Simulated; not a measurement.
# Perturbing CaP2H2O7

Base: a structure deposited in the COD, its atoms then relaxed with PBE in this cell.

```
CELL_PARAMETERS angstrom
3.66380 -4.06410 0.00000
3.66380 4.06410 0.00000
-1.90290 0.00000 9.57596
ATOMIC_POSITIONS crystal
Ca 0.00000 0.00000 0.00000
Ca 0.00000 0.00000 0.50000
H 0.08249 0.49331 0.34839
H 0.50669 0.91751 0.15161
H 0.91751 0.50669 0.65161
H 0.49331 0.08249 0.84839
P 0.77854 0.55087 0.18891
P 0.44913 0.22146 0.31109
P 0.22146 0.44913 0.81109
P 0.55087 0.77854 0.68891
O 0.73225 0.78165 0.12357
O 0.21835 0.26775 0.37643
O 0.26775 0.21835 0.87643
O 0.78165 0.73225 0.62357
O 0.98195 0.63544 0.32487
O 0.36456 0.01805 0.17513
O 0.01805 0.36456 0.67513
O 0.63544 0.98195 0.82487
O 0.84839 0.33336 0.09993
O 0.66664 0.15161 0.40007
O 0.15161 0.66664 0.90007
O 0.33336 0.84839 0.59993
O 0.52294 0.47706 0.25000
O 0.47706 0.52294 0.75000
```

Sites (sets of like atoms) are named by element and the number of their first atom in this list.

The numbers come from a DFT calculation (PBE, plane waves and PAW, scalar-relativistic, 420 eV cutoff, Γ-centred 4×4×3 k-points, Fermi–Dirac smearing 0.02 eV).

Task: Variant: x and y compressed by 1 %, ions relaxed. What happens to the gradients (10²¹ V/m²)?

Result: 

| site | atoms | V_zz base | η base | V_zz variant | η variant |
| --- | --- | --- | --- | --- | --- |
| Ca | 1, 2 | -3.31 | 0.96 | -3.25 | 0.95 |
| H | 3, 4, 5, 6 | 2.09 | 0.13 | 1.97 | 0.13 |
| P | 7, 8, 9, 10 | -5.44 | 0.80 | -5.33 | 0.83 |
| O11 | 11, 12, 13, 14 | 8.68 | 0.39 | 8.60 | 0.40 |
| O15 | 15, 16, 17, 18 | 10.75 | 0.98 | 10.60 | 0.97 |
| O19 | 19, 20, 21, 22 | 8.46 | 0.04 | 8.39 | 0.05 |
| O23 | 23, 24 | 12.69 | 0.54 | 12.52 | 0.56 |

The largest change of V_zz is on O23, from 12.69 to 12.52. The whole tensor moves most on O15, by 0.41 along its most changed direction. In per cent, |V_zz| changes by -2 on Ca, -6 on H, -2 on P, -1 on O (all sites that start above 0.5).

Timing: of two timed runs behind this (inputs of 24 atoms), the shorter took 72 s of wall time and the longer 2.1 min, on one thread of Intel Xeon 6975P-C (Granite Rapids). Launch command: `dft run input.yaml --threads 1 --pin off --max-ram 3072MiB --backend cpu --events-out ev --progress --plain --runs-dir out`. The hosts were shared, and the program was a development build.
